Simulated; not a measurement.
# CuPd (Skaergaardite) (Pm-3m): a series of runs

The runs below take CuPd (Skaergaardite) through band structure, with PBEsol.

Program: an electronic-structure code. These are calculated values, not measurements. Logs are shortened: lines on timing, memory, paths and dates and some standing lists are left out, and cuts for length are marked.

## (1) Starting point

It takes space group Pm-3m (No. 221, cubic). The conventional cell has a = 2.988 Å, b = 2.988 Å, c = 2.988 Å, α = 90.00°, β = 90.00°, γ = 90.00°. Pd (site symmetry m-3m) is surrounded by 8 Cu at 2.59 Å. Cu (site symmetry m-3m) has 8 Pd at 2.59 Å as nearest neighbours.

## (2) Band structure, PBEsol

input.yaml

```yaml
crystal:
  lattice:
    - [2.988, 0.0, 0.0]
    - [0.0, 2.988, 0.0]
    - [0.0, 0.0, 2.988]
  atoms:
    - { symbol: Pd, position: [0.5, 0.5, 0.5] }
    - { symbol: Cu, position: [0.0, 0.0, 0.0] }
kpoints:
  mp_grid: { grid: [9, 9, 9] }
  band_path:
    path:
      - [0.0, 0.0, 0.0]
      - [0.0, 0.5, 0.0]
      - [0.5, 0.5, 0.0]
      - [0.0, 0.0, 0.0]
      - [0.5, 0.5, 0.5]
      - [0.0, 0.5, 0.0]
    npoints: 8
scf:
  occupations: { method: fermi_dirac, width: 0.05 }
hamiltonian:
  xc: pbesol
  pseudopotentials: { kind: all_electron, lapw: { basis_error: 0.001 } }
output:
  forces: true
  stress: true
  eigenvalues: true
```

Potentials or basis: all-electron LAPW, scalar-relativistic.

Run with:

```sh
dft run input.yaml --threads 1 --pin off --max-ram 3072MiB --backend cpu --events-out ev --progress --plain --runs-dir out
```

The log of the run:

```text
Warning: RAYON_NUM_THREADS=1 ignored (pool sized by the plan → 1); use --threads N
LAPW: plane waves up to 8.816 Å⁻¹, error target 1.0e-3 eV per atom; small_component_spin mean_spin; Cu in spheres of 1.275 Å, 19 of its electrons in bands, Dirac shells []; Pd in spheres of 1.312 Å, 28 of its electrons in bands, Dirac shells [] (how accurate: hamiltonian.pseudopotentials.lapw.basis_error, Limitations)
Engine: dft, x86_64-unknown-linux-gnu
Pseudopotentials: kind: all_electron
Pseudopotential: Pd, LAPW, valence charge 28, lapw/all_electron/scalar/gaussian/Pd, Koelling and Harmon's equation, gaussian nucleus
Pseudopotential: Cu, LAPW, valence charge 19, lapw/all_electron/scalar/gaussian/Cu, Koelling and Harmon's equation, gaussian nucleus
Functional definition: PBEsol
  exchange = pbesol_x
  correlation = pbesol_c
Crystal: 2 atoms, lattice volume = 26.677 Å³
Basis set: ecut = 296.1386617468704 eV, 305 PW (Γ), exchange–correlation at level 2
Bands: 29, of which v1, the nominal top of the filled ones, is band 24 counted from 1 (23 counted from 0)
Symmetry: 48 space group operations
Space group: Pm-3m (ITA 221), of the structure as read, at distance tolerance 3.0e-5 Å
k-points: 35 of 729
Non-local potential: Pd, projectors of the file, none
Non-local potential: Cu, projectors of the file, none
Initial density: superposition of atomic densities (chi_scale 0.1, normalization cell, long waves kept (reshape's long-wave potential 0.00 eV rms))
Initial wavefunctions: plane waves of lowest kinetic energy (no species holds an atomic orbital)
Functional: x = pbesol(κ = 0.804, μ = 0.12345679012345678), c = pbesol(β = 0.046)
iter 1 solved again at ethr=3.19e-3 eV; its pass at ethr=1.00e-1 eV (dr2=1.50e0 eV) is discarded
SCF iter   1: F=—  HF=-182240.690437 eV  |F-HF|=—  |Δ(HF+E_count)|=         —  Δρ=7.45e-2  dr2=1.50e0  ethr=3.19e-3  ⟨swp⟩=2.1  Hψ=6673  notcnv=0
preconditioner: auto → Kerker (q_TF=auto, 2.998 Å⁻¹)  [metal: Δε(μ)=0.010 eV  Ē_g=11.269 eV  σ=0.050 eV  W_gap=0.05  n_scr=18 (ndim 8)  ℏωp=32.9 eV  f_vac=0.000  D(μ)=2.93/eV (n_scr^D=32)]
iter 2 solved again at ethr=8.41e-5 eV; its pass at ethr=3.19e-3 eV (dr2=3.95e-2 eV) is discarded
SCF iter   2: F=—  HF=-182239.568693 eV  |F-HF|=—  |Δ(HF+E_count)|=    1.12e0  Δρ=1.51e-2  dr2=3.95e-2  ethr=8.41e-5  ⟨swp⟩=2.1  Hψ=5086  notcnv=0
SCF iter   3: F=—  HF=-182238.641542 eV  |F-HF|=—  |Δ(HF+E_count)|=   9.27e-1  Δρ=1.53e-2  dr2=4.74e-2  ethr=8.41e-5  ⟨swp⟩=3.0  Hψ=3421  notcnv=0
SCF iter   4: F=—  HF=-182238.660672 eV  |F-HF|=—  |Δ(HF+E_count)|=         —  Δρ=1.94e-2  dr2=1.62e-1  ethr=8.41e-5  ⟨swp⟩=2.1  Hψ=2921  notcnv=0
the basis was enlarged: its passes take 40.7 KiB over the memory plan, 1 of 1 planned eigensolver slots
SCF iter   5: F=—  HF=-182238.597419 eV  |F-HF|=—  |Δ(HF+E_count)|=   6.33e-2  Δρ=6.35e-3  dr2=1.61e-2  ethr=8.41e-5  ⟨swp⟩=2.0  Hψ=2788  notcnv=0
SCF iter   6: F=—  HF=-182238.597962 eV  |F-HF|=—  |Δ(HF+E_count)|=   5.43e-4  Δρ=1.91e-3  dr2=1.56e-3  ethr=3.43e-5  ⟨swp⟩=2.0  Hψ=2839  notcnv=0
SCF iter   7: F=—  HF=-182238.597636 eV  |F-HF|=—  |Δ(HF+E_count)|=   3.26e-4  Δρ=9.09e-4  dr2=1.73e-4  ethr=3.31e-6  ⟨swp⟩=2.0  Hψ=2888  notcnv=0
SCF iter   8: F=—  HF=-182238.597445 eV  |F-HF|=—  |Δ(HF+E_count)|=   1.91e-4  Δρ=1.69e-4  dr2=4.29e-6  ethr=3.67e-7  ⟨swp⟩=2.0  Hψ=2888  notcnv=0
SCF iter   9: F=—  HF=-182238.597446 eV  |F-HF|=—  |Δ(HF+E_count)|=   6.78e-7  Δρ=9.11e-5  dr2=3.70e-6  ethr=9.13e-9  ⟨swp⟩=2.0  Hψ=2888  notcnv=0
SCF iter  10: F=—  HF=-182238.597445 eV  |F-HF|=—  |Δ(HF+E_count)|=   4.98e-7  Δρ=4.54e-5  dr2=9.59e-7  ethr=7.87e-9  ⟨swp⟩=2.0  Hψ=2888  notcnv=0
SCF iter  11: F=-182238.597445 eV  HF=-182238.597445 eV  |F-HF|=1.35e-7  |Δ(HF+E_count)|=   1.90e-7  Δρ=1.11e-5  dr2=5.81e-8  ethr=2.04e-9  ⟨swp⟩=2.0  Hψ=2888  notcnv=0
SCF 1 converged in 11 iterations: F = -182238.597445 eV  dr2 = 5.81e-8
NSCF: frozen V_eff on 41 k-points
SCF converged after 11 iterations
Free energy (F): -182238.597445 eV
Harris-Foulkes:  -182238.597445 eV  (|F-HF|=1.35e-7)
Internal energy: -182238.583033 eV  (E = F + TS)
E sigma→0 (E₀):  -182238.590239 eV
Entropy (-TS):   -0.014412 eV (-7.206 meV/atom)
Fermi energy:    18.644862 eV
--- Per-component energies (eV) ---
  E_band       = -3512.902875
  E_kinetic    = 188980.090043
  E_xc         = -5659.154638
  E_electrostatic = -365559.518438  (all electrons and nuclei)
  E_smearing   = -0.014412  (= −TS)
  E_closure    = 0.000000  (closes the sum)
  E_atoms      = -182229.607671  (free atoms, spherical and without spin; not in F)
  Σ components = -182238.597445   (vs F -182238.597445, Δ=0.00e0)
  Basis errors (estimates in eV, not in F): energy 2.7e-4 per atom: plane waves 2.4e-4 (1.2e-4 summed), levels above the bands 2.8e-91, relativity 1.4e-8, radial functions 3.0e-5, core shells 2.4e-7; eigenvalues (radial functions only) 1.1e-6; not estimated: angular momenta, meshes, grids; target (lapw.basis_error) 1.0e-3; muffin-tin radii Cu 1.275 Å, Pd 1.312 Å
--- Forces (eV/Å), atoms counted from 1 ---
  atom   1  Pd    -0.00000000     0.00000000     0.00000000
  atom   2  Cu    -0.00000000     0.00000000    -0.00000000
  max |Σ_I F_I| component: 2.35e-29 eV/Å
--- Stress (GPa, compression-positive) ---
       -4.561627      -0.000000       0.000000
       -0.000000      -4.561627       0.000000
        0.000000       0.000000      -4.561627
  P = ⅓ Tr σ = -4.5616 GPa (-45.616 kbar)
--- Band table (eV; the first three rows and the last of 35) ---
  k-point 0: bands = ["-305.4090", "-305.4090", "-305.4090", "-305.4044", "-305.4044", "-92.7374", "-65.0518", "-50.2671", "-50.2671", "-50.2671", "-30.7681", "-30.7681", "-30.7681", "10.8187", "14.1309", "14.1309", "16.2298", "16.2298", "16.2298", "17.5674", "17.5674", "18.5353", "18.5353", "18.5353", "27.5323", "27.5323", "27.5323", "34.6114", "34.6114"]
  k-point 1: bands = ["-305.4090", "-305.4090", "-305.4090", "-305.4044", "-305.4044", "-92.7374", "-65.0512", "-50.2680", "-50.2670", "-50.2670", "-30.7790", "-30.7673", "-30.7673", "11.0556", "14.2254", "14.2491", "16.2280", "16.2280", "16.2918", "17.4700", "17.6060", "18.3200", "18.3200", "18.4671", "26.1965", "28.0144", "28.0144", "34.4426", "34.9440"]
  k-point 2: bands = ["-305.4090", "-305.4090", "-305.4090", "-305.4044", "-305.4044", "-92.7372", "-65.0495", "-50.2703", "-50.2668", "-50.2668", "-30.8066", "-30.7653", "-30.7653", "11.7357", "14.4971", "14.5439", "16.2378", "16.2378", "16.4696", "17.1898", "17.7118", "17.8139", "17.8139", "18.2735", "23.7649", "29.3115", "29.3115", "34.0158", "34.9411"]
  k-point 34: bands = ["-305.4090", "-305.4090", "-305.4090", "-305.4044", "-305.4044", "-92.7362", "-65.0348", "-50.2738", "-50.2737", "-50.2737", "-30.8406", "-30.8405", "-30.8405", "14.6688", "14.8005", "14.8005", "16.0320", "16.0320", "16.0423", "17.4497", "17.4497", "18.3906", "18.3906", "24.4710", "25.4028", "26.1638", "26.1638", "28.6035", "28.6035"]
```

It took 4.8 s on 1 thread of AMD EPYC 9R45 (Zen 5), shared host; peak memory 0.38 GiB.

What came out:

* Free energy: -182238.5974 eV
* Pressure: -4.6 GPa
* Band gap along the path: none (metal or under the smearing width)

Levels at the corners of the path, in eV from the Fermi level:
| point | band 20 | band 21 | band 22 | band 23 | band 24 | band 25 | band 26 | band 27 | band 28 | band 29 |
| --- | --- | --- | --- | --- | --- | --- | --- | --- | --- | --- |
| Γ | -1.08 | -1.08 | -0.11 | -0.11 | -0.11 | 8.89 | 8.89 | 8.89 | 15.97 | 15.97 |
| X | -1.94 | -1.94 | -1.57 | -1.01 | -0.59 | 1.11 | 14.56 | 15.85 | 15.85 | 15.91 |
| M | -1.00 | -0.24 | 0.04 | 0.04 | 0.80 | 0.80 | 6.74 | 6.86 | 15.40 | 16.46 |
| Γ | -1.08 | -1.08 | -0.11 | -0.11 | -0.11 | 8.89 | 8.89 | 8.89 | 15.97 | 15.97 |
| R | -1.20 | -1.20 | -0.18 | -0.18 | 6.33 | 7.90 | 7.90 | 7.90 | 9.29 | 9.29 |
| X | -1.94 | -1.94 | -1.57 | -1.01 | -0.59 | 1.11 | 14.56 | 15.85 | 15.85 | 15.91 |

## (3) Band structure, PBEsol

Changes to input.yaml since step 2:

```diff
@@ -23,3 +23,6 @@
   xc: pbesol
-  pseudopotentials: { kind: all_electron, lapw: { basis_error: 0.001 } }
+  pseudopotentials:
+    kind: all_electron
+    lapw: { basis_error: 0.001 }
+    relativity: none
 output:
```

Potentials or basis: all-electron LAPW, non-relativistic.

Run with:

```sh
dft run input.yaml --threads 1 --pin off --max-ram 3072MiB --backend cpu --events-out ev --progress --plain --runs-dir out
```

Run time: 4.6 s. Hardware: 1 thread of AMD EPYC 9R45 (Zen 5), shared host; peak memory 0.38 GiB.

Results (log left out):

```yaml
Free_energy: -178961.6631 eV
Pressure: 2.4 GPa
Band_gap_along_the_path: none (metal or under the smearing width)
```

Levels at the corners of the path, in eV from the Fermi level:
```
point  band 21  band 22  band 23  band 24  band 25  band 26  band 27  band 28
    Γ    -1.13    -0.20    -0.20    -0.20     9.17     9.17     9.17    15.87
    X    -1.93    -1.58    -1.12    -0.49     1.28    14.55    15.95    15.95
    M    -0.37    -0.03    -0.03     1.04     1.04     6.95     7.67    15.60
    Γ    -1.13    -0.20    -0.20    -0.20     9.17     9.17     9.17    15.87
    R    -1.22    -0.32    -0.32     6.86     8.17     8.17     8.17     9.26
    X    -1.93    -1.58    -1.12    -0.49     1.28    14.55    15.95    15.95
```

Caveat: relativity is left out, which matters for the heavier elements.
